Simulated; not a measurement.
# LiCuO2: the cost of one run

Program: an electronic-structure code. Level of theory: DFT LDA+U (U = 5 eV, J = 0.9 eV on Cu d), plane waves, PAW. These are calculated values, not measurements.

### 1 Starting point

The structure is monoclinic, space group C2/m (No. 12). Conventional cell: a = 5.706 Å, b = 2.697 Å, c = 5.512 Å, α = 90.00°, β = 119.43°, γ = 90.00°. Cu (site symmetry 2/m) has 4 O at 1.83 Å as nearest neighbours. Around Li (site symmetry 2/m) lie 6 O at 2.11 to 2.12 Å. O (site symmetry m) is surrounded by 2 Cu at 1.83 Å and 3 Li at 2.11 to 2.12 Å.

Coordinates:

```xyz
4
Lattice="2.8529 -1.3486 0.0000 2.8529 1.3486 0.0000 -2.7086 0.0000 4.8005" Properties=species:S:1:pos:R:3 pbc="T T T"
Cu    0.0000    0.0000    0.0000
Li   -1.3543    0.0000    2.4002
O     0.3977    0.0000    3.5901
O     2.5995    0.0000    1.2104
```

### 2 Ferromagnetic start, free, symmetry kept, no search

input.yaml

```yaml
crystal:
  lattice:
    - [2.85290778, -1.34857274, 0.0]
    - [2.85290778, 1.34857274, 0.0]
    - [-2.70862248, 0.0, 4.80049446]
  atoms:
    - { symbol: Cu, position: [0.0, 0.0, 0.0], spin: 2.0 }
    - { symbol: Li, position: [0.0, 0.0, 0.5] }
    - { symbol: O, position: [0.42472295, 0.42472295, 0.7478558] }
    - { symbol: O, position: [0.57527705, 0.57527705, 0.2521442] }
basis:
  ecutwfc: 420
  ecutrho_ratio: 4
kpoints:
  mp_grid: { grid: [8, 8, 4] }
hamiltonian:
  xc: lda
  hubbard: { sites: [{ site: 0, l: d, u: 5.0, j: 0.9 }] }
scf:
  occupations: { method: gaussian, width: 0.05 }
  lower_state_search: "off"
  max_iter: 150
output:
  forces: true
  stress: true
  eigenvalues: true
  populations: true
  hubbard: { sites: [{ site: 0, l: d }] }
magnetization:
  spin_polarized: true
```

Run with:

```bash
> dft run input.yaml --threads 2 --pin off --max-ram 3072MiB --backend cpu --events-out ev --progress --plain --runs-dir out
```

What time and memory should one allow on 2 threads of Arm Neoverse N1, shared host?

About 16 s, with a peak of 0.42 GiB.
